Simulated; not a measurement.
**HCl: an axial (c/a) deformation path**

The task here is to estimate one member of a computed series from the others.

Program: an electronic-structure code. Level of theory: DFT PBEsol, scalar-relativistic, plane waves, PAW. These are calculated values, not measurements.

## The system as given

Symmetry: Cmc2_1, No. 36, orthorhombic system. Conventional cell: a = 5.825 Å, b = 5.053 Å, c = 5.373 Å, α = 90.00°, β = 90.00°, γ = 90.00°. H (site symmetry m) has 1 Cl at 1.25 Å as nearest neighbours. Cl (site symmetry m) is surrounded by 1 H at 1.25 Å.

As a file:

```
H Cl
1.0
     2.91250   -2.52650    0.00000
     2.91250    2.52650    0.00000
     0.00000    0.00000    5.37300
H Cl
2 2
Cartesian
  2.9125 -2.1172 4.4596
  2.9125 2.1172 1.7731
  2.9125 -1.2632 0.0000
  2.9125 1.2632 2.6865
```

The structure comes from the Crystallography Open Database.

Set-up of the first run:

input.yaml reads:

```yaml
crystal:
  lattice:
    - [2.9125, -2.5265, 0.0]
    - [2.9125, 2.5265, 0.0]
    - [0.0, 0.0, 5.373]
  atoms:
    - { symbol: H, position: [0.919, 0.081, 0.83] }
    - { symbol: H, position: [0.081, 0.919, 0.33] }
    - { symbol: Cl, position: [0.75, 0.25, 0.0] }
    - { symbol: Cl, position: [0.25, 0.75, 0.5] }
basis:
  ecutwfc: 420
kpoints:
  mp_grid: { grid: [6, 6, 4] }
hamiltonian:
  xc: pbesol
scf:
  occupations: { method: gaussian, width: 0.1 }
output:
  forces: true
  stress: true
  eigenvalues: true
```

Steps of the session up to this table: Quick check of gap, pressure and forces; The reference: the undisturbed cell on the scan's mesh; At ρ = 0.850; At ρ = 1.200; Point ρ = 0.920; Point ρ = 1.100; ρ = 0.960; ρ = 1.050; At ρ = 0.800; At ρ = 1.300.

One of the session's tables, all rows but one given; the rest of the session is left out.

```
    ρ  ΔE (meV/atom)  pressure (GPa)  gap on the mesh (eV)
0.800           57.1             5.9                  6.05
0.850           41.2             5.3                  5.98
0.920           19.7             4.3                  5.86
0.960            9.0             3.7                  5.77
1.000            0.0             3.0                  5.68
1.050           -8.0             2.2                  5.55
1.100              ?               ?                     ?
1.200           -5.8            -0.1                  5.05
1.300           19.7            -1.4                  4.63
```

Q: Estimate the row for ρ = 1.100 from the others.

Worked estimate for «ΔE (meV/atom)». A straight line through the neighbours (1.050, -8.0) and (1.200, -5.8) gives -8.0 + (-5.8 + 8.0) × (1.100 − 1.050) / (1.200 − 1.050) = -7.3; a parabola fitted to 4 rows on both sides gives -12.1.

**Answer.** ΔE (meV/atom): -11.9; pressure (GPa): 1.4; gap on the mesh (eV): 5.40. In «ΔE (meV/atom)» the line misses by +4.6 and the parabola by -0.2.

Time and hardware: 10 of the runs behind this (PBEsol single point; inputs of 4 atoms) took 5.8 to 14 s of wall time each (median 13 s), on one thread (processor not recorded). The program was a development build.
